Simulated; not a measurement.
# CsBr (Fm-3m): convergence with wavefunction cutoff

Aim: find how far wavefunction cutoff must go before the results for CsBr settle, at PBE0. This setting moves, with any that are tied to it; all else stays.

Program: an electronic-structure code. These are calculated values, not measurements. Logs are shortened: lines on timing, memory, paths and dates and some standing lists are left out, and cuts for length are marked.

**1. Starting point**

It takes space group Fm-3m (No. 225, cubic). The conventional cell has a = 7.322 Å, b = 7.322 Å, c = 7.322 Å, α = 90.00°, β = 90.00°, γ = 90.00°. Cs (site symmetry m-3m) is surrounded by 6 Br at 3.66 Å. Around Br (site symmetry m-3m) lie 6 Cs at 3.66 Å.

The cell comes from a database or a generator and needn't be the stable form of this composition.

**2. With wavefunction cutoff 200 eV**

Contents of input.yaml:

```yaml
crystal:
  lattice:
    - [0.0, 3.6610350593, 3.6610350593]
    - [3.6610350593, 0.0, 3.6610350593]
    - [3.6610350593, 3.6610350593, 0.0]
  atoms:
    - { symbol: Cs, position: [0.0, 0.0, 0.0] }
    - { symbol: Br, position: [0.5, 0.5, 0.5] }
hamiltonian:
  xc: pbe0
  pseudopotentials: { kind: paw }
kpoints:
  mp_grid: { grid: [3, 3, 3] }
scf:
  occupations: { method: fermi_dirac, width: 0.05 }
output:
  forces: true
  stress: true
  eigenvalues: true
basis:
  ecutwfc: "200 eV"
```

Potentials or basis: built-in PAW.

Started as:

```bash
> dft run input.yaml --threads 2 --pin off --max-ram 5632MiB --backend cpu --events-out ev --progress --plain --runs-dir out
```

What it wrote:

```text
Warning: basis.ecutwfc = 200 eV is below the records' recommended 420 eV, and the density's cutoff is lower with it unless basis.ecutrho_ratio is high enough to keep the records' density cutoff: compare with a run at a higher cutoff
Warning: output.stress: scf.convergence.dr2_threshold = 1e-7 eV (the SCF's general default) is looser than the 2e-10 eV advised for a printed stress (1e-10 eV for each atom of the cell: 2). What an SCF threshold leaves in a stress goes as its square root, and in the free energy as the threshold itself, and one threshold admits the most on a small cell: of the crystals measured, under no hybrid functional and no lock of the moments, on runs that ended without the residual-converged pass, on stresses that held no estimate of that error, the worst erred by over 100 MPa in a component at 1e-7 eV an atom and by under 5 at 1e-10. Set scf.convergence.dr2_threshold to 2e-10 eV or tighter. The threshold is an SCF's pass mark: one that does not reach it within its budget of iterations ends unconverged, or closes short of it on a stop that the run arms, and scf.convergence.dr2_threshold's page says what that costs each kind of run
Warning: output.stress: scf.exx.energy_threshold = 1e-6 eV is looser than the 2e-8 eV advised for a stress under a hybrid functional (1e-8 eV for each atom of the cell: 2). Every SCF of the exchange loop can meet its threshold on dr2 while the loop round them stops early: no threshold on dr2 bounds what that leaves in the stress. Set scf.exx.energy_threshold to 2e-8 eV or tighter. The threshold is the loop's pass mark: a loop that does not reach it within its budget of cycles ends unconverged, and scf.exx.energy_threshold's page has the law
Warning: RAYON_NUM_THREADS=2 ignored (pool sized by the plan → 2); use --threads N
Engine: dft, aarch64-unknown-linux-gnu
Pseudopotentials: kind: paw
Pseudopotential: Cs, paw, valence charge 9, recommended cutoff 420 eV (normal), Cs.paw
Pseudopotential: Br, paw, valence charge 7, recommended cutoff 420 eV (normal), Br.paw
Functional definition: PBE0
  parameter a = 0.25
  parameter kappa = 0.804
  parameter beta = 0.06672455060314922
  exchange = (1 - a)*pbe_x(kappa = kappa, mu = beta*pi^2/3) + a*exact_x
  correlation = pbe_c(beta = beta)
Crystal: 2 atoms, lattice volume = 98.139 Å³
Basis set: ecut = 200 eV, 609 PW (Γ), exchange–correlation on 48×48×48 points (8 copies of the dense FFT grid, shifted against one another)
Bands: 12, of which v1, the nominal top of the filled ones, is band 8 counted from 1 (7 counted from 0)
Symmetry: 48 space group operations
Space group: Fm-3m (ITA 225), of the structure as read, at distance tolerance 4.6e-5 Å
k-points: 4 of 27
Non-local potential: Cs, projectors of the file, l = 0: 3, l = 1: 2, l = 2: 2, l = 3: 2
Non-local potential: Br, projectors of the file, l = 0: 2, l = 1: 2, l = 2: 2
PAW form: soft (Blöchl's): semilocal exchange-correlation on the pseudo side does not see the compensation charge
PAW frozen core: Cs, regenerated for the run's functional, and the local potential with it (the file was generated under x = pbe(κ = 0.804, μ = 0.2195149727645171), c = pbe(β = 0.06672455060314922))
PAW frozen core: Br, regenerated for the run's functional, and the local potential with it (the file was generated under x = pbe(κ = 0.804, μ = 0.2195149727645171), c = pbe(β = 0.06672455060314922))
PAW one-centre angular grid: Cs, 194 points (default); XC on 64 Gauss nodes
PAW one-centre angular grid: Br, 110 points (default); XC on 64 Gauss nodes
Initial density: superposition of atomic densities (neutral atoms: chi_scale 0, normalization atom), corrected by the library's trained network
Initial wavefunctions: pseudopotential atomic-orbital guess
Functional: x = pbe(κ = 0.804, μ = 0.2195149727645171), c = pbe(β = 0.06672455060314922), warm-up for x = 0.75 pbe(κ = 0.804, μ = 0.2195149727645171) + 0.25 exact, c = pbe(β = 0.06672455060314922)
SCF iter   1: F=—  HF=-8456.460981 eV  |F-HF|=—  |Δ(HF+E_count)|=         —  Δρ=6.76e-3  dr2=2.17e-2  ethr=1.77e-3  ⟨swp⟩=11.5  Hψ=243  notcnv=0
preconditioner: auto → none  [insulator: Δε(μ)=4.380 eV  Ē_g=11.465 eV  σ=0.050 eV  W_gap=1.00  n_scr=14 (ndim 8)  ℏωp=14.0 eV  f_vac=0.092  D(μ)=0.00/eV (n_scr^D=0)]
iter 2 solved again at ethr=1.32e-5 eV; its pass at ethr=1.35e-4 eV (dr2=2.11e-3 eV) is discarded
SCF iter   2: F=—  HF=-8456.462847 eV  |F-HF|=—  |Δ(HF+E_count)|=   1.87e-3  Δρ=2.84e-3  dr2=2.09e-3  ethr=1.32e-5  ⟨swp⟩=2.5  Hψ=213  notcnv=0
[... 14 lines left out ...]
SCF 2 stopped early in 6 iterations: F = -8462.423414 eV  dr2 = 1.04e-6
hybrid outer 1: dexx = +2.968e-3 eV, tail = 5.85e-6 eV
Frozen-core exchange: fock
SCF iter   1: F=—  HF=-8462.423509 eV  |F-HF|=—  |Δ(HF+E_count)|=         —  Δρ=1.07e-5  dr2=7.12e-8  ethr=1.83e-7  ⟨swp⟩=6.8  Hψ=149  notcnv=0
preconditioner: auto → none  [insulator: Δε(μ)=6.300 eV  Ē_g=13.772 eV  σ=0.050 eV  W_gap=1.00  n_scr=14 (ndim 8)  ℏωp=14.0 eV  f_vac=0.098  D(μ)=0.00/eV (n_scr^D=0)]
SCF iter   2: F=—  HF=-8462.423509 eV  |F-HF|=—  |Δ(HF+E_count)|=   1.22e-7  Δρ=6.50e-6  dr2=4.31e-8  ethr=4.02e-10  ⟨swp⟩=4.5  Hψ=125  notcnv=0  defer=1
SCF iter   3: F=-8462.423509 eV  HF=-8462.423509 eV  |F-HF|=2.24e-9  |Δ(HF+E_count)|=   8.95e-9  Δρ=1.60e-6  dr2=9.86e-10  ethr=2.62e-10  ⟨swp⟩=3.2  Hψ=104  notcnv=0
SCF 3 converged in 3 iterations: F = -8462.423509 eV  dr2 = 9.86e-10
  Residual-converged pass: ⟨swp⟩=2.2  Hψ=81  notcnv=0  max |occ|·‖R‖ = 2.0e-6 eV (tolerance 2.4e-6 eV)  dr2=1.00e-9  dr2_onsite=1.04e-9  max |Δocc| = 0.0e0
hybrid outer 2: dexx = +1.314e-7 eV, tail = 7.46e-9 eV, Δε = 2.62e-3 eV (about 9.25e-5 eV left of the loop's levels)
hybrid SCF converged: 2 outer / 9 inner (+3 warm-up), last move |dexx| = 1.31e-7 eV, tail = 7.46e-9 eV
Stability not checked: this state was not tested for a lower state beside it, because the functional holds exact exchange (a hybrid, or Hartree-Fock), whose exchange loop this test does not read (fock_operator; see scf.lower_state_search)
Free energy (F): -8462.423509 eV
Frozen-core exchange: fock
Harris-Foulkes:  -8462.423509 eV  (|F-HF|=2.24e-9)
Internal energy: -8462.423509 eV  (E = F + TS)
E sigma→0 (E₀):  -8462.423509 eV
Fermi energy:    3.063061 eV
--- Per-component energies (eV) ---
  E_band       = -109.419643
  E_kinetic    = 274.159938
  E_local      = -519.981535  (includes V_loc(G=0)·N_el)
  E_nonlocal   = 101.149857
  E_hartree    = 162.753889
  E_xc         = -337.019817
  E_vxc        = -178.500124  (∫ρ·V_xc dr)
  E_exx        = -35.981029  (= α·E_x^exact, valence–valence)
  E_paw        = -7385.904240  (= ΣΔE_a)
  E_vpaw       = -39.793129  (= ΣTr[D̂ρ^β])
  E_aug_tail   = -0.000084  (compensation charges beyond the density's cutoff)
  E_ewald      = -721.094786
  E_core_change = -0.505701  (= ΣΔE_core)
  E_smearing   = -0.000000  (= −TS)
  E_closure    = -0.000001  (closes the sum)
  Σ components = -8462.423509   (vs F -8462.423509, Δ=1.82e-12)
--- Forces (eV/Å), atoms counted from 1 ---
  atom   1  Cs    -0.00000000    -0.00000000    -0.00000000
  atom   2  Br     0.00000000    -0.00000000    -0.00000000
  max |Σ_I F_I| component: 4.40e-30 eV/Å
--- Stress (GPa, compression-positive) ---
        0.134614      -0.000000       0.000000
        0.000000       0.134614       0.000000
        0.000000       0.000000       0.134614
  P = ⅓ Tr σ = 0.1346 GPa (1.346 kbar)
--- Band table (eV) ---
  k-point 0: bands = ["-20.7931", "-12.7908", "-6.5408", "-6.5408", "-6.5408", "-0.1457", "-0.1457", "-0.1457", "6.1542", "8.3169", "8.3169", "8.3169"]
  k-point 1: bands = ["-20.7778", "-12.8310", "-6.5704", "-6.5421", "-6.5421", "-0.7052", "-0.4188", "-0.4188", "7.9700", "8.3074", "9.4243", "9.4243"]
  k-point 2: bands = ["-20.7761", "-12.8376", "-6.6895", "-6.6361", "-6.6361", "-0.5295", "-0.1801", "-0.1801", "7.0960", "7.8531", "9.8083", "10.4963"]
  k-point 3: bands = ["-20.7710", "-12.8572", "-6.7661", "-6.6139", "-6.5923", "-0.5902", "-0.4106", "-0.2552", "7.9587", "8.8354", "9.5577", "10.3349"]
```

Wall time 3.6 s (2 threads of Arm Neoverse V1, shared host); peak memory 0.39 GiB.

Results:

| Quantity | Value |
| --- | --- |
| Free energy | -8462.4235 eV |
| Pressure | 0.1 GPa |
| Band gap on the k mesh | 6.30 eV, direct |

**3. With wavefunction cutoff 250 eV**

Edit input.yaml of step 2 so:

```diff
@@ -20,2 +20,2 @@
 basis:
-  ecutwfc: "200 eV"
+  ecutwfc: "250 eV"
```

Potentials or basis: built-in PAW.

Started as:

```bash
> dft run input.yaml --threads 2 --pin off --max-ram 5632MiB --backend cpu --events-out ev --progress --plain --runs-dir out
```

Run time: 4.2 s. Hardware: 2 threads of Arm Neoverse V1, shared host; peak memory 0.43 GiB.

Results:

| Item | Value |
| --- | --- |
| Free energy | -8463.2386 eV |
| Pressure | 0.1 GPa |
| Band gap on the k mesh | 6.20 eV, direct |

**4. With wavefunction cutoff 300 eV**

Edit input.yaml of step 3 so:

```diff
@@ -20,2 +20,2 @@
 basis:
-  ecutwfc: "250 eV"
+  ecutwfc: "300 eV"
```

Started as:

```bash
> dft run input.yaml --threads 2 --pin off --max-ram 5632MiB --backend cpu --events-out ev --progress --plain --runs-dir out
```

Run time: 5.1 s. Hardware: 2 threads of Arm Neoverse V1, shared host; peak memory 0.48 GiB.

Results:

* Free energy: -8463.4168 eV
* Pressure: 0.1 GPa
* Band gap on the k mesh: 6.19 eV, direct

**5. With wavefunction cutoff 350 eV**

Edit input.yaml of step 4 so:

```diff
@@ -20,2 +20,2 @@
 basis:
-  ecutwfc: "300 eV"
+  ecutwfc: "350 eV"
```

Started as:

```bash
> dft run input.yaml --threads 2 --pin off --max-ram 5632MiB --backend cpu --events-out ev --progress --plain --runs-dir out
```

It took 6.2 s on 2 threads of Arm Neoverse V1, shared host; peak memory 0.53 GiB.

What came out:

```yaml
Free_energy: -8463.4437 eV
Pressure: 0.1 GPa
Band_gap_on_the_k_mesh: 6.18 eV, direct
```

**6. With wavefunction cutoff 400 eV**

Edit input.yaml of step 5 so:

```diff
@@ -20,2 +20,2 @@
 basis:
-  ecutwfc: "350 eV"
+  ecutwfc: "400 eV"
```

Potentials or basis: built-in PAW.

Started as:

```bash
> dft run input.yaml --threads 2 --pin off --max-ram 5632MiB --backend cpu --events-out ev --progress --plain --runs-dir out
```

It took 6.7 s on 2 threads of Arm Neoverse V1, shared host; peak memory 0.59 GiB.

The run converged. Its results:

```
Free energy            : -8463.4474 eV
Pressure               : 0.1 GPa
Band gap on the k mesh : 6.18 eV, direct
```

**7. With wavefunction cutoff 450 eV**

Edit input.yaml of step 6 so:

```diff
@@ -20,2 +20,2 @@
 basis:
-  ecutwfc: "400 eV"
+  ecutwfc: "450 eV"
```

Started as:

```bash
> dft run input.yaml --threads 2 --pin off --max-ram 5632MiB --backend cpu --events-out ev --progress --plain --runs-dir out
```

Wall time 8.7 s (2 threads of Arm Neoverse V1, shared host); peak memory 0.71 GiB.

The run converged. Its results:

```yaml
Free_energy: -8463.4496 eV
Pressure: 0.1 GPa
Band_gap_on_the_k_mesh: 6.18 eV, direct
```

**8. With wavefunction cutoff 500 eV**

Edit input.yaml of step 7 so:

```diff
@@ -20,2 +20,2 @@
 basis:
-  ecutwfc: "450 eV"
+  ecutwfc: "500 eV"
```

Started as:

```bash
> dft run input.yaml --threads 2 --pin off --max-ram 5632MiB --backend cpu --events-out ev --progress --plain --runs-dir out
```

Wall time 9.5 s (2 threads of Arm Neoverse V1, shared host); peak memory 0.77 GiB.

It converged, with:

| Property | Result |
| --- | --- |
| Free energy | -8463.4509 eV |
| Pressure | 0.1 GPa |
| Band gap on the k mesh | 6.18 eV, direct |

**9. With wavefunction cutoff 600 eV**

Edit input.yaml of step 8 so:

```diff
@@ -20,2 +20,2 @@
 basis:
-  ecutwfc: "500 eV"
+  ecutwfc: "600 eV"
```

Potentials or basis: built-in PAW.

Started as:

```bash
> dft run input.yaml --threads 2 --pin off --max-ram 5632MiB --backend cpu --events-out ev --progress --plain --runs-dir out
```

It took 13 s on 2 threads of Arm Neoverse V1, shared host; peak memory 1 GiB.

Results (log left out):

```
Free energy            : -8463.4515 eV
Pressure               : 0.1 GPa
Band gap on the k mesh : 6.18 eV, direct
```

**10. With wavefunction cutoff 800 eV**

Edit input.yaml of step 9 so:

```diff
@@ -20,2 +20,2 @@
 basis:
-  ecutwfc: "600 eV"
+  ecutwfc: "800 eV"
```

Started as:

```bash
> dft run input.yaml --threads 2 --pin off --max-ram 5632MiB --backend cpu --events-out ev --progress --plain --runs-dir out
```

It took 20 s on 2 threads of Arm Neoverse V1, shared host; peak memory 1.2 GiB.

It converged, with:

* Free energy: -8463.4515 eV
* Pressure: 0.1 GPa
* Band gap on the k mesh: 6.18 eV, direct

**11. The series at a glance**

```tsv
wavefunction cutoff	energy less the tightest run, at zero smearing (meV/atom)	gap on the mesh (eV)	SCF cycles	CPU time (s)	peak memory (GiB)
200 eV	514.01	6.300	12	6	0.39
250 eV	106.46	6.203	12	7.2	0.43
300 eV	17.36	6.187	11	9	0.48
350 eV	3.94	6.184	10	11	0.53
400 eV	2.06	6.184	10	12	0.59
450 eV	0.97	6.184	10	16	0.71
500 eV	0.30	6.184	10	17	0.77
600 eV	0.03	6.184	12	25	1
800 eV	0.00	6.184	12	39	1.2
```

Against the tightest run, the energy stays within 1 meV/atom from 450 eV on; the gap on the mesh stays within 0.01 eV from 300 eV on. The tightest run that finished is the yardstick and may itself not be fully converged.

Caveats: all runs use coarse meshes; odd divisions of the mesh miss points on the zone boundary, where band edges often lie, so the gap on the mesh can be too wide; spin-orbit coupling is left out, which moves the levels of the heavy elements; the PAW data sets come from PBE, with cores solved anew for the run's functional, which leaves a small shift of forces and pressure; the thresholds are loose for stress.
